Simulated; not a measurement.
Relaxed bulk Sc₂Al:

```
Sc Al
1.0
     4.89866    0.00000    0.00000
    -2.44933    4.24236    0.00000
     0.00000    0.00000    6.15976
Sc Al
4 2
Direct
  0.00000 0.00000 0.00000
  0.00000 0.00000 0.50000
  0.33333 0.66667 0.75000
  0.66667 0.33333 0.25000
  0.33333 0.66667 0.25000
  0.66667 0.33333 0.75000
```

Miller indices refer to the conventional cell of P6_3/mmc (No. 194), a = 4.899 Å, b = 4.899 Å, c = 6.160 Å, α = 90.00°, β = 90.00°, γ = 120.00°.

The (001) slab of 8 planes, 10.8 Å thick with 15 Å of vacuum as cut; outer planes Sc (top) and ScAl (bottom).

Computed with an electronic-structure code, DFT PBE, scalar-relativistic, plane waves, PAW. Settings: cutoff 420 eV, Γ-centred mesh 9×9×1 on the computed 12-atom cell, Gaussian smearing of 0.10 eV; no spin polarisation. A dipole correction removes the field between periodic images along c.

With the atoms at the bulk's places:

For the slab as cut, the surface energy (mean of both faces) is 1.50 J/m², the work function is 2.84 eV (top), 3.87 eV (bottom) and the dipole of the slab along +c, per cell is 0.12 e·Å.

Question: What changes when all atoms relax within this surface cell and its symmetry?

Answer: The energy falls by 0.076 J/m² a face, and the largest move is 0.22 Å.

For the relaxed slab, the surface energy (mean of both faces) is 1.43 J/m². The work function is 2.70 eV (top), 3.62 eV (bottom). The dipole of the slab along +c, per cell is 0.11 e·Å.

```json
{"plane (bottom to top)": "1", "atoms": "ScAl", "spacing to next, bulk (Å)": "1.540", "relaxed (Å)": "1.328", "change (%)": "-13.7", "rumpling (Å)": "0.241"}
{"plane (bottom to top)": "2", "atoms": "Sc", "spacing to next, bulk (Å)": "1.540", "relaxed (Å)": "1.645", "change (%)": "+6.8", "rumpling (Å)": "0.000"}
{"plane (bottom to top)": "3", "atoms": "ScAl", "spacing to next, bulk (Å)": "1.540", "relaxed (Å)": "1.555", "change (%)": "+1.0", "rumpling (Å)": "0.066"}
{"plane (bottom to top)": "4", "atoms": "Sc", "spacing to next, bulk (Å)": "1.540", "relaxed (Å)": "1.500", "change (%)": "-2.6", "rumpling (Å)": "0.000"}
{"plane (bottom to top)": "5", "atoms": "ScAl", "spacing to next, bulk (Å)": "1.540", "relaxed (Å)": "1.584", "change (%)": "+2.9", "rumpling (Å)": "0.008"}
{"plane (bottom to top)": "6", "atoms": "Sc", "spacing to next, bulk (Å)": "1.540", "relaxed (Å)": "1.538", "change (%)": "-0.1", "rumpling (Å)": "0.000"}
{"plane (bottom to top)": "7", "atoms": "ScAl", "spacing to next, bulk (Å)": "1.540", "relaxed (Å)": "1.485", "change (%)": "-3.6", "rumpling (Å)": "0.323"}
{"plane (bottom to top)": "8", "atoms": "Sc", "spacing to next, bulk (Å)": "", "relaxed (Å)": "", "change (%)": "", "rumpling (Å)": "0.000"}
```

Wall-clock times, where recorded: PBE single point (2 runs, 6 to 12 atoms), 28 to 50 s each; PBE cell relaxation (6 atoms), 40 s; PBE relaxation (12 atoms), 5.3 min. They ran on one thread of various Arm Neoverse and Intel Xeon processors. Launch command: `dft run input.yaml --threads 1 --pin off --max-ram 2560MiB --backend cpu --events-out ev --progress --plain --runs-dir out`. The times give a sense of scale, and aren't a controlled comparison. The hosts were shared with other jobs. The program was a development build.
